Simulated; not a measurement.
SrZrO₃ (Imma) from a database structure, relaxed with r2SCAN: it is orthorhombic, Imma (No. 74); conventional cell a = 5.825 Å, b = 8.181 Å, c = 5.843 Å, 13.92 Å³ an atom. Around Sr lie 7 O at 2.50–2.96 Å; around Zr lie 6 O at 2.10 Å; around O lie 2 Zr at 2.10 Å and 3 Sr at 2.50–2.96 Å; around O lie 2 Zr at 2.10 Å and 2 Sr at 2.62 Å. The primitive cell holds 10 atoms in 139.24 Å³. Calculated for a static, non-magnetic cell.

Computed values: HSE06 (4×4×4) gives a least gap of 5.13 eV and a least direct gap of 5.31 eV. PBEsol's static dielectric constant, on its own cell and averaged over directions, is 44.9.

**What is the density?** The cell holds 2 Sr, 2 Zr, 6 O: M = 2×87.620 + 2×91.224 + 6×15.999 = 453.68 u in V = 139.24 Å³. ρ = 1.66054 × M/V = 1.66054 × 453.68/139.24 = 5.410 g/cm³, for the static r2SCAN lattice.

**At what wavelength does absorption set in by HSE06, excitons left aside?** λ = 1239.84 eV nm/E: 242 nm for the least gap, where it needs phonons and is weak, and 233 nm for direct transitions. That lies in the ultraviolet, so by this gap the crystal is transparent to visible light.

**As a gate dielectric 4 nm thick, what equivalent oxide thickness and capacitance would it have, with 3.9 for amorphous SiO₂?** EOT = t × 3.9/κ = 4 × 3.9/44.9 = 0.35 nm; C/A = ε₀κ/t = 8.854 × 44.9/4 = 99.4 fF/µm². This takes the ideal crystal's mean κ, without interface layers; the tensor is anisotropic (28.6, 38.4, 67.7), so an oriented film differs.

The meshes of the hybrids are coarse, so their gaps aren't converged to the digits shown.

Wall times: PBE band structure (10 atoms), 8 s; PBE relaxation (10 atoms), 28 s; PBEsol relaxation (10 atoms), 36 s; r2SCAN relaxation (10 atoms), 53 s; HSE06 single point (10 atoms), 1.8 min; PBEsol phonon run, 6.8 min. They ran on 4 threads of Arm Neoverse V2. Launch command: `dft run input.yaml --threads 4 --pin off --max-ram 6451MiB --backend cpu --events-out ev --progress --plain --runs-dir out`. This isn't a like-for-like benchmark. The hosts were shared with other jobs. The program was a development build.
